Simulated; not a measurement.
**Compressing LiPb**

Method: DFT PBEsol, scalar-relativistic, plane waves, PAW. Run with 420 eV cutoff, 12×12×12 k-mesh, Gaussian smearing of 0.10 eV, no spin polarisation.

Reference structure (relaxed):

```
Li Pb
1.0
     2.48351    1.43385    2.03196
    -2.48351    1.43385    2.03196
     0.00000   -2.86771    2.03196
Li Pb
1 1
Direct
  0.50000 0.50000 0.50000
  0.00000 0.00000 0.00000
```

Cell and atoms are relaxed at each pressure within the symmetry of the start, at zero temperature, so transitions that lower the symmetry aren't seen. The k-mesh given is that at zero pressure and may differ at others. a, b and c are the lengths of the cell vectors above.

Spin–orbit coupling is left out, which can shift energies with elements as heavy as these.

```csv
P (GPa),V (Å³/atom),V/V0,a (Å),b (Å),c (Å)
-1,22.37,1.030,3.550,3.550,3.550
0,21.71,1.000,3.515,3.515,3.515
1,21.16,0.975,3.485,3.485,3.485
4,19.84,0.914,3.411,3.411,3.411
12,17.61,0.811,3.278,3.278,3.278
25,15.55,0.716,3.145,3.145,3.145
50,13.45,0.620,2.996,2.996,2.996
90,11.63,0.536,2.855,2.855,2.855
```

Task: What bulk modulus and pressure derivative fit these points?

Result: A third-order Birch–Murnaghan fit gives B0 = 36 GPa and B0' = 4.3.

Time and hardware: 8 of the runs behind this (inputs of 2 atoms) took 25 to 73 s of wall time each (median 43 s), on one thread of Arm Neoverse N1 or Arm Neoverse V1. Among them: PBEsol cell relaxation, 29 s. The hosts were shared with other jobs. The program was a development build.
